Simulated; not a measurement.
V on a Hf site in HfSiO4, calculated

Computed with a plane-wave PAW code (scalar-relativistic, PAW set soft_2): PBE, collinear spin, 420 eV cutoff, k-mesh 2×2×2.

The relaxed host crystal (Kohn–Sham gap 5.31 eV over the whole zone):

```yaml
crystal:
  lattice:
    - [-3.32245, 3.32245, 3.00747]
    - [3.32245, -3.32245, 3.00747]
    - [3.32245, 3.32245, -3.00747]
  atoms:
    - { symbol: Hf, position: [0.00000, 0.00000, 0.00000] }
    - { symbol: Hf, position: [0.75000, 0.25000, 0.50000] }
    - { symbol: Si, position: [0.25000, 0.75000, 0.50000] }
    - { symbol: Si, position: [0.50000, 0.50000, 0.00000] }
    - { symbol: O, position: [0.13473, 0.31894, 0.81579] }
    - { symbol: O, position: [0.06894, 0.75315, 0.68421] }
    - { symbol: O, position: [0.06894, 0.38473, 0.31579] }
    - { symbol: O, position: [0.50315, 0.31894, 0.18421] }
    - { symbol: O, position: [0.68106, 0.49685, 0.81579] }
    - { symbol: O, position: [0.61527, 0.93106, 0.68421] }
    - { symbol: O, position: [0.24685, 0.93106, 0.31579] }
    - { symbol: O, position: [0.68106, 0.86527, 0.18421] }
```

Supercell of 36 atoms, rows of the matrix [[-1,0,-1],[0,1,1],[2,1,0]] times the cell vectors; V on a Hf site at (0.000, 0.000, 0.000) in fractions of the cell above. Atoms are relaxed at the host's cell; charged cells sit in a uniform background. The cell loses 1 of its 6 Hf, so this is a heavily doped crystal.

Distances from the V atom (Å), by shell of the perfect crystal:

| shell | perfect crystal | charge +1 | charge 0 |
| --- | --- | --- | --- |
| 4 O | 2.14 | 2.10 | 2.13 |
| 4 O | 2.28 | 2.14 | 2.17 |
| 2 Si | 3.01 | 2.96 | 2.95 |

```
charge  moment of the cell (μB)  moment on V (μB)  gap of the cell on the mesh (eV)           carriers
    +1                     0.00              0.00                              0.82  none in the bands
     0                     1.00              0.90                              0.68  none in the bands
```

On this mesh the host's own supercell has a gap of 5.32 eV.

Formation energy of the neutral defect: 5.63 eV, taking atoms from and to the elements' standard states (no corrections for gases), so it belongs to those chemical potentials alone.

Caveats: at charge +1: net starting moment lost; semilocal functionals make gaps too small, which shifts levels too; small supercell, so energies and levels can be off by tenths of an eV; the atoms kept the symmetry of the start, so a distorted state could lie lower.

The neutral defect is best read as V4+ replacing Hf4+: its cell moment of 1.00 μB, mostly on V, fits a single 3d electron. Removing that electron leaves a non-magnetic cell, as expected for 3d0 V5+. V4+ is smaller than Hf4+, so the oxygen cage contracts, mainly through the outer shell, which moves from 2.28 to 2.17 Å and makes the two V–O shells nearly equal. Ionisation draws both shells in further through stronger electrostatic attraction, yet the bonds remain long for V5+, which usually favours fewer, shorter ones.

The two small cell gaps probably have different origins: splitting within the V 3d shell in the neutral state, and O 2p to empty V 3d charge transfer in the positive one. Their similarity therefore doesn't imply similar excitations. The positive formation energy largely reflects the stronger affinity of Hf for oxygen. Whether V prefers this site to the tetrahedral Si site remains open, since only Hf substitution was computed.

Cost: 7 of the runs behind this took 4 to 95 s of wall time each (median 13 s), on 8 threads of Arm Neoverse V1. Of these: PBE single point (36 atoms), 4 s; PBE cell relaxation (2 runs, 12 atoms), 6.5 to 13 s each; PBE relaxation (2 runs, 36 atoms), 47 to 52 s each; PBE phonon run, 95 s. Launch command: `dft run input.yaml --threads 8 --pin off --max-ram 16384MiB --backend cpu --events-out ev --progress --plain --runs-dir out`. This isn't a like-for-like benchmark. The machines were shared with other jobs. The program was a development build.
